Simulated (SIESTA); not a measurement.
**CuNiPd under changes of volume**

One of the cells (13.227 Å³/atom); the others are scaled copies at fixed shape and fractional positions:

```
Pd Cu Ni
1.0
     2.67680    0.00000    0.00000
    -1.33840    2.31818    0.00000
     0.00000    0.00000    6.39490
Pd Cu Ni
1 1 1
Direct
  0.33333 0.66667 0.66499
  0.00000 0.00000 0.01273
  0.66667 0.33333 0.32227
```

The cell comes from a database or a generator and needn't be the stable form of this composition.

```yaml
Program: SIESTA 5.4.2
Functional: PBEsol
Potentials_or_basis: PseudoDojo 0.4 standard (PBEsol files)
Basis: DZP (energy shift 0.003 Ry; two zetas on semicore shells)
Grid_cutoff: 800 Ry
Energy_shift: 0.003 Ry
k_mesh: 11 × 11 × 4
Occupations: fermi-dirac, width 0.05 eV
Spin: collinear spin, ferromagnetic start
Starting_moments: "[0.0, 0.6, 1.0] μB"
```

| volume (Å³/atom) | energy over the lowest point (meV/atom) | pressure (GPa) | moment (μB per cell) | largest force (eV/Å) |
| --- | --- | --- | --- | --- |
| 12.190 | 0.00 | 1.3 | 0.64 | 0.242 |
| 12.449 | 1.65 | -3.0 | 0.65 | 0.274 |
| 12.709 | 9.68 | -6.6 | 0.67 | 0.241 |
| 13.227 | 41.45 | -12.6 | 0.69 | 0.250 |
| 13.487 | 64.26 | -15.2 | 0.70 | 0.278 |
| 13.746 | ? | ? | ? | ? |

What does the run at 13.746 Å³/atom give?

Energy over the lowest point 90.70 meV/atom; pressure -17.2 GPa; moment 0.72 μB per cell; largest force 0.236 eV/Å.

Worked out: A Birch-Murnaghan fit of order 3 (a polynomial in V^(-2/3)) to the other rows has its minimum at 12.25 Å³/atom with B0 = V·E''(V) = 200 GPa and B' = 4.7 at fixed shape and positions, which overstates the stiffness. It gives 90.79 meV/atom at 13.746 Å³/atom, against the run's 90.70, and -dE/dV = -17.5 GPa, against -17.2. A straight line through the other rows of the moment, of slope 0.0471 μB per Å³/atom, extrapolates to 0.71 μB, against the run's 0.72.

Energies are extrapolated to zero smearing.

Caveats: short orbitals over semicore shells can move pressures by several GPa; the basis of atomic orbitals isn't converged, which shifts pressures, moduli and gaps.

Time and hardware: 6 timed runs behind this (PBEsol single point; inputs of 3 atoms) needed 3.5 to 3.7 min of wall time each (median 3.6 min), on one thread of Intel Xeon Platinum 8488C (Sapphire Rapids). Launch command of the longest: `siesta CuNiPd.fdf > CuNiPd.out 2>&1`. The hosts were shared, so the times are rough.
